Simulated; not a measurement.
# SiO2: pressure against volume

SiO2, P3_221, a = 4.924 Å, c = 5.418 Å. The program: r2SCAN, PAW, 500 eV, Γ-centred 6×6×4 mesh on 9 atoms, Gaussian smearing 0.02 eV; no spin polarisation. Shape and atoms are relaxed at each volume; pressure is positive in compression.

```tsv
V (Å³/atom)	P (GPa)
11.880	2.73
12.259	1.20
12.638	0.00
13.017	-1.08
13.397	?
```

Problem. Take V0 = 12.638 Å³/atom, fit the third-order Birch–Murnaghan form to the other rows, and predict the missing pressure.

Solution. With the Eulerian strain f = ½[(V0/V)^(2/3) − 1] and y = P/[3f(1 + 2f)^(5/2)], the form is the line y = B0 + 1.5 B0 (B0′ − 4) f. Rows (f, y): 0.02105, 39.0; 0.01025, 37.1; -0.00975, 38.8. Means f = 0.007183, y = 38.300; Σ(Δf)² = 0.0004884, ΣΔfΔy = -0.002440; the slope is their ratio. y = 38.34 − 4.996 f GPa, so B0 = 38.3 GPa and B0′ = 4 + 2 × (-4.996)/(3 × 38.34) = 3.91. At V = 13.397, f = -0.01907, y = 38.44 and P = -2.00 GPa. The run gave -1.93 GPa, so the fit is 0.07 GPa too low, within twice the rms miss on the fitted rows (0.04 GPa). The form still works here, 33 % of the fitted range beyond its end.

Cost: 5 runs of about 9.8 core-minutes in all, on Intel Xeon Platinum 8488C (Sapphire Rapids) (shared hosts).